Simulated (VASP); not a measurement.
Set up this calculation in VASP 6.6.1, as the native input.

- Task: relaxation of cell and atoms
- Functional: PBE
- Potentials or basis: VASP PAW PBE potentials, release 64 (Cs_sv, S)
- Cutoff: 520 eV
- k mesh: 3 × 5 × 3
- Occupations: gaussian, width 0.1 eV
- Spin: no spin polarisation
- Further INCAR settings: ALGO = Normal; EDIFF = 1e-07; IBRION = 2; POTIM = 0.3; EDIFFG = -0.005; NSW = 60; ISIF = 3

The structure of Cs2S lies in POSCAR:

```
Cs2S                                    
1.0
    8.8226162908      0.0000000000      0.0000000000
   -0.0000000000      5.4551832179      0.0000000000
    0.0000000000      0.0000000000     10.5755204912
  Cs              S             
     8     4
Direct
     0.0189487192138763    0.2500000000000000    0.1654891404216958
     0.4810512807861236    0.7500000000000000    0.6654891404216958
     0.5189487192138764    0.2500000000000000    0.3345108595783042
     0.9810512807861236    0.7500000000000000    0.8345108595783042
     0.1420320444344652    0.2500000000000000    0.5778400627282917
     0.3579679555655349    0.7500000000000000    0.0778400627282916
     0.6420320444344653    0.2500000000000000    0.9221599372717083
     0.8579679555655347    0.7500000000000000    0.4221599372717085
     0.2451699148949624    0.2500000000000000    0.8939037721866113
     0.2548300851050377    0.7500000000000000    0.3939037721866113
     0.7451699148949622    0.2500000000000000    0.6060962278133887
     0.7548300851050378    0.7500000000000000    0.1060962278133887
```

One way to write it, as run:

INCAR

```
  ALGO = Normal
  EDIFF = 1E-7
  EDIFFG = -0.005
  ENCUT = 520
  GGA = PE
  IBRION = 2
  ISIF = 3
  ISMEAR = 0
  KPAR = 4
  LASPH = True
  LCHARG = False
  LREAL = False
  LWAVE = False
  NELM = 120
  NSW = 60
  POTIM = 0.3
  PREC = Accurate
  SIGMA = 0.1
```

KPOINTS

```
k-points
0
Gamma
  3 5 3
```

Potentials or basis: VASP PAW PBE potentials, release 64 (Cs_sv, S).

Command:

```sh
$ cat potpaw_PBE.64/Cs_sv/POTCAR potpaw_PBE.64/S/POTCAR > POTCAR
$ mpirun -np 4 vasp_std > vasp.out
```

Results of the run:

* Relaxed volume: 42.38 Å³/atom
* Relaxed cell: a = 8.817 Å, b = 5.460 Å, c = 10.565 Å, α = 90.00°, β = 90.00°, γ = 90.00°
* Space group after relaxing (to 0.05 Å): Pnma (No. 62)
* Energy gained by relaxing: 0.0 meV/atom
* Ionic steps: 7
* Pressure after relaxing: 0.0 GPa
* Largest force after relaxing: 0.005 eV/Å
* Band gap on the k mesh: 2.09 eV, direct

Caveat: spin-orbit coupling is left out, which moves the levels of the heavy elements; an odd mesh through Γ misses points on the zone boundary, where band edges often lie.

Run time: 7.8 min on 4 MPI ranks on Intel(R) Xeon(R) 6975P-C (Granite Rapids) (shared host), peak memory 0.73 GiB a rank.
